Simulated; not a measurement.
## Computed properties of YZnPO (R-3m)

All numbers come from a PAW code. The values are computed, non-magnetic, and not measurements.

The cell is YZnPO (R-3m) from a database of computed structures; cell and atoms were relaxed with r2SCAN. Around Y lie 4 O at 2.25–2.31 Å and 3 P at 3.00 Å; around Zn lie 4 P at 2.36–2.54 Å; around P lie 4 Zn at 2.36–2.54 Å and 3 Y at 3.00 Å; around O lie 4 Y at 2.25–2.31 Å.

Space group R-3m:H (No. 166). a = 3.875 Å, b = 3.875 Å, c = 30.293 Å, α = 90.00°, β = 90.00°, γ = 120.00°
```
atom  site  symmetry       x       y       z
   Y    6c        3m  0.6667  0.3333  0.7130
  Zn    6c        3m  0.3333  0.6667  0.8629
   P    6c        3m  0.0000  0.0000  0.8877
   O    6c        3m  0.3333  0.6667  0.9721
```

Relaxed lattice by functional, symmetry kept:
```csv
functional,k mesh,a (Å),c (Å),volume (Å³/atom)
PBE,8×8×8,3.897,30.425,16.67
r2SCAN,8×8×8,3.875,30.293,16.42
```

Gaps on the r2SCAN cell, each the least over its mesh and the special points:
```csv
level,k mesh,gap (eV),kind,edges,least direct gap (eV),rough cost
PBE,8×8×8,1.27,indirect,T → Γ–S₀ (0.90),1.38,30 core-seconds
PBE+SOC,8×8×8,1.25,indirect,T → Γ–S₀ (0.90),1.36,4 core-minutes
r2SCAN,8×8×8,1.56,indirect,T → Γ–S₀ (0.90),1.66,60 core-seconds
HSE06,4×4×4,2.05,indirect,T → Γ,2.11,9 core-minutes
PBE0,4×4×4,2.71,indirect,T → Γ,2.76,9 core-minutes
```
PBE, PBE+SOC: smearing of 0.02 eV; the others have fixed occupations.
Wave cutoffs: 420 eV, 500 eV (r2SCAN).
Points off the special ones are mesh points or PBE's searched band edges, reused at the other levels.
Costs come from shared machines and give only the order; PBE's includes the band path. The runs had 4 threads of Arm Neoverse V1, on a shared host.

HSE06 gives an indirect gap of 2.05 eV, from T to Γ; the least direct gap is 2.11 eV at Γ. Spin-orbit coupling changes the PBE gap by -0.019 eV, to 1.25 eV.

r2SCAN covers 37 % of the step from PBE to HSE06, while HSE06 needs about 9 times r2SCAN's rough cost (on a coarser mesh). Spin-orbit coupling moves PBE's least or direct gap by up to 0.019 eV, so it can be left out where a tenth of an eV counts. Among these functionals the gap stays indirect.

Only the levels marked +SOC include spin-orbit coupling.
